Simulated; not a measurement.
input.yaml for AgI

```yaml
crystal:
  lattice:
    - [0.0, 3.0845, 3.0845]
    - [3.0845, 0.0, 3.0845]
    - [3.0845, 3.0845, 0.0]
  atoms:
    - { symbol: Ag, position: [0.0, 0.0, 0.0] }
    - { symbol: I, position: [0.5, 0.5, 0.5] }
basis:
  ecutwfc: "10 Ha"
kpoints:
  mp_grid: { grid: [4, 4, 4] }
hamiltonian:
  xc: pbe
scf:
  occupations: { method: gaussian, width: 0.1 }
  convergence: { dr2_threshold: "1e-8 eV" }
output:
  forces: true
  stress: true
  eigenvalues: true
```

Command:

```bash
dft run input.yaml --threads 1 --pin off --max-ram 1331MiB --backend cpu --events-out ev --progress --plain --runs-dir out
```

Output, shortened (HF is the Harris–Foulkes energy, dr2 the density residual in eV):

```text
Warning: basis.ecutwfc = 272.11386245988 eV is below the records' recommended 420 eV, and the density's cutoff is lower with it unless basis.ecutrho_ratio is high enough to keep the records' density cutoff: compare with a run at a higher cutoff
Warning: output.stress: scf.convergence.dr2_threshold = 1e-8 eV is looser than the 2e-10 eV advised for a printed stress (1e-10 eV for each atom of the cell: 2). What an SCF threshold leaves in a stress goes as its square root, and in the free energy as the threshold itself …
Pseudopotential: Ag, paw, valence charge 19, recommended cutoff 420 eV (normal)
Pseudopotential: I, paw, valence charge 17, recommended cutoff 420 eV (normal)
Crystal: 2 atoms, lattice volume = 58.693 Å³
Basis set: ecut = 272.11386245988 eV, 609 PW (Γ), exchange–correlation on 48×48×48 points (8 copies of the dense FFT grid, shifted against one another)
Bands: 22, of which v1, the nominal top of the filled ones, is band 18 counted from 1 (17 counted from 0)
Symmetry: 48 space group operations
Space group: Fm-3m (ITA 225), of the structure as read, at distance tolerance 3.9e-5 Å
k-points: 8 of 64
Initial density: superposition of atomic densities, corrected by the library's trained network
SCF iter   1: HF=-15103.029426 eV  Δρ=1.06e-2  dr2=2.41e-2
SCF iter   2: HF=-15103.020801 eV  Δρ=3.99e-3  dr2=7.39e-3
SCF iter   3: HF=-15103.019939 eV  Δρ=2.04e-3  dr2=7.05e-4
SCF iter   4: HF=-15103.020130 eV  Δρ=7.37e-4  dr2=1.02e-4
SCF iter   5: HF=-15103.020152 eV  Δρ=1.71e-4  dr2=5.41e-6
SCF iter   6: HF=-15103.020179 eV  Δρ=1.68e-5  dr2=4.30e-8
SCF iter   7: F=-15103.020179 eV  HF=-15103.020179 eV  Δρ=1.44e-6  dr2=4.14e-10
SCF 1 converged in 7 iterations: F = -15103.020179 eV  dr2 = 4.14e-10
SCF converged after 7 iterations
Free energy (F): -15103.020179 eV
E sigma→0 (E₀):  -15103.020179 eV
Fermi energy:    9.180673 eV
--- Forces (eV/Å), atoms counted from 1 ---
  atom   1  Ag    -0.00000000     0.00000000     0.00000000
  atom   2  I      0.00000000     0.00000000     0.00000000
--- Stress (GPa, compression-positive) ---
        0.213429      -0.000000       0.000000
       -0.000000       0.213429      -0.000000
       -0.000000       0.000000       0.213429
  P = ⅓ Tr σ = 0.2134 GPa (2.134 kbar)
```

The inputs are trials, many of them unsound on purpose. Their numbers show the effect of the settings and aren't properties of the material.

Cost: of two timed runs behind this (PBE single point; inputs of 2 atoms), the shorter took 1.6 s of wall time and the longer 2 s, on one thread (processor not recorded). The program was a development build.
